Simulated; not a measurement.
## Molecular dynamics of Mg₇O₈, charge -2

Input:

```yaml
crystal:
  lattice:
    - [0.0, 4.26422, 4.26422]
    - [4.26422, 0.0, 4.26422]
    - [4.26422, 4.26422, 0.0]
  atoms:
    - { symbol: Mg, position: [-0.00937588, 0.01294568, -0.02931893] }
    - { symbol: O, position: [0.29884715, 0.16577314, 0.27019168] }
    - { symbol: Mg, position: [-0.00713866, -0.00230068, 0.47033706] }
    - { symbol: O, position: [0.22698915, 0.25978899, 0.75870041] }
    - { symbol: Mg, position: [0.03595578, 0.47545, 0.03116493] }
    - { symbol: O, position: [0.28134155, 0.74650792, 0.17647684] }
    - { symbol: O, position: [0.22824067, 0.75326045, 0.75748706] }
    - { symbol: Mg, position: [0.50327995, -0.01677921, 0.01669872] }
    - { symbol: O, position: [0.73877332, 0.26472585, 0.24799705] }
    - { symbol: Mg, position: [0.48913453, -3.295e-05, 0.53099237] }
    - { symbol: O, position: [0.69946914, 0.30022036, 0.77208863] }
    - { symbol: Mg, position: [0.49855755, 0.4821214, 0.01892753] }
    - { symbol: O, position: [0.77443246, 0.76902088, 0.20522004] }
    - { symbol: Mg, position: [0.50493033, 0.51268904, 0.49634463] }
    - { symbol: O, position: [0.72859723, 0.79525036, 0.7584455] }
total_charge: -2
basis:
  ecutwfc: 420.0
kpoints:
  mp_grid: { grid: [2, 2, 2] }
hamiltonian:
  xc: pbe
scf:
  occupations: { method: fermi_dirac, width: 0.05 }
  lower_state_search: "off"
md:
  timestep: 1
  n_steps: 110
  ensemble: nvt_nose_hoover
  temperature: 2400.0
  initial_velocities: maxwell_boltzmann
  seed: 763421
  nose_hoover: { tau: 100.0, chain_length: 5 }
```

Run as:

```bash
$ dft run input.yaml --threads 1 --pin off --max-ram 3072MiB --backend cpu --events-out ev --progress --plain --runs-dir out
```

It goes on from the last frame of an earlier run, with new velocities.

Output, in part (step lines):

```
md step     0: t =     0.00 fs  T =  2400.0 K  F+E_penalty+E_count = -18005.29458728 eV  E_kin = 4.343136 eV  conserved = -18000.95145131 eV  (11 SCF iters)
md step     1: t =     1.00 fs  T =  2469.0 K  F+E_penalty+E_count = -18005.41962932 eV  E_kin = 4.468009 eV  conserved = -18000.95161760 eV  (8 SCF iters)
md step     2: t =     2.00 fs  T =  2520.5 K  F+E_penalty+E_count = -18005.51298582 eV  E_kin = 4.561213 eV  conserved = -18000.95174065 eV  (8 SCF iters)
md step     3: t =     3.00 fs  T =  2553.3 K  F+E_penalty+E_count = -18005.57239731 eV  E_kin = 4.620477 eV  conserved = -18000.95181484 eV  (8 SCF iters)
md step     4: t =     4.00 fs  T =  2566.5 K  F+E_penalty+E_count = -18005.59652060 eV  E_kin = 4.644449 eV  conserved = -18000.95183244 eV  (8 SCF iters)
md step     5: t =     5.00 fs  T =  2560.1 K  F+E_penalty+E_count = -18005.58504149 eV  E_kin = 4.632821 eV  conserved = -18000.95178507 eV  (4 SCF iters)
md step     6: t =     6.00 fs  T =  2534.4 K  F+E_penalty+E_count = -18005.53879321 eV  E_kin = 4.586437 eV  conserved = -18000.95166468 eV  (4 SCF iters)
md step     7: t =     7.00 fs  T =  2490.8 K  F+E_penalty+E_count = -18005.45986055 eV  E_kin = 4.507401 eV  conserved = -18000.95146479 eV  (3 SCF iters)
[... lines left out ...]
md step   109: t =   109.00 fs  T =  2113.9 K  F+E_penalty+E_count = -18003.87325712 eV  E_kin = 3.825353 eV  conserved = -18000.94859125 eV  (4 SCF iters)
md step   110: t =   110.00 fs  T =  2046.5 K  F+E_penalty+E_count = -18003.73266837 eV  E_kin = 3.703357 eV  conserved = -18000.94811509 eV  (8 SCF iters)
```

The steps, from the saved trajectory:

```
time (fs)  T (K)  potential energy less start (eV)  conserved less start (meV/atom)
      0.0   2400                             0.000                             0.00
      3.0   2553                            -0.278                            -0.02
      6.0   2534                            -0.244                            -0.01
      9.0   2358                             0.076                             0.04
     12.0   2092                             0.557                             0.13
     15.0   1844                             1.007                             0.20
     18.0   1698                             1.273                             0.21
     21.0   1672                             1.322                             0.19
     24.0   1738                             1.207                             0.15
     27.0   1849                             1.013                             0.10
     30.0   1943                             0.849                             0.06
     33.0   1975                             0.801                             0.06
     36.0   1937                             0.883                             0.09
     39.0   1853                             1.047                             0.13
     42.0   1773                             1.206                             0.17
     45.0   1742                             1.277                             0.18
     48.0   1771                             1.240                             0.16
     51.0   1831                             1.150                             0.12
     54.0   1877                             1.087                             0.10
     57.0   1889                             1.088                             0.11
     60.0   1881                             1.127                             0.14
     63.0   1880                             1.156                             0.14
     66.0   1895                             1.157                             0.14
     69.0   1922                             1.137                             0.15
     72.0   1968                             1.088                             0.16
     75.0   2038                             0.996                             0.15
     78.0   2115                             0.894                             0.11
     81.0   2164                             0.848                             0.10
     84.0   2166                             0.888                             0.12
     87.0   2147                             0.966                             0.14
     90.0   2139                             1.027                             0.13
     93.0   2151                             1.054                             0.16
     96.0   2217                             0.985                             0.18
     99.0   2348                             0.802                             0.08
    102.0   2430                             0.710                             0.00
    105.0   2366                             0.886                             0.05
    108.0   2184                             1.276                             0.16
```

The run went to its last step. The conserved energy stayed within 0.22 meV per atom of its start (net change 0.22 meV per atom), so the integration is sound. The mean temperature of the second half is 12 % below the set value. A run of 0.11 ps of so small a system gives no equilibrium averages. Limits of this set-up: coarse k mesh, charged cell in a uniform background, uncorrected.

Mean squared displacements from the first frame to the last, about the centre of mass: Mg 0.04 Å², O 0.12 Å².

Last frame:

```xyz
15
Lattice="0.0000 4.2642 4.2642 4.2642 0.0000 4.2642 4.2642 4.2642 0.0000" Properties=species:S:1:pos:R:3
Mg 0.102 -0.210 -0.081
O 2.184 2.126 2.251
Mg 1.943 2.150 -0.008
O 4.500 4.596 1.991
Mg 2.081 0.164 2.052
O 3.969 1.813 4.128
O 6.446 4.114 4.351
Mg -0.136 2.064 2.044
O 2.310 4.292 4.418
Mg 2.188 4.216 2.159
O 4.296 6.481 3.988
Mg 1.994 2.188 4.199
O 4.340 4.254 6.577
Mg 4.443 4.289 4.558
O 6.339 6.535 6.412
```

Time of the run: 5.4 min on 1 thread of Intel(R) Xeon(R) 6975P-C (Granite Rapids) (shared host), peak memory 0.64 GiB.
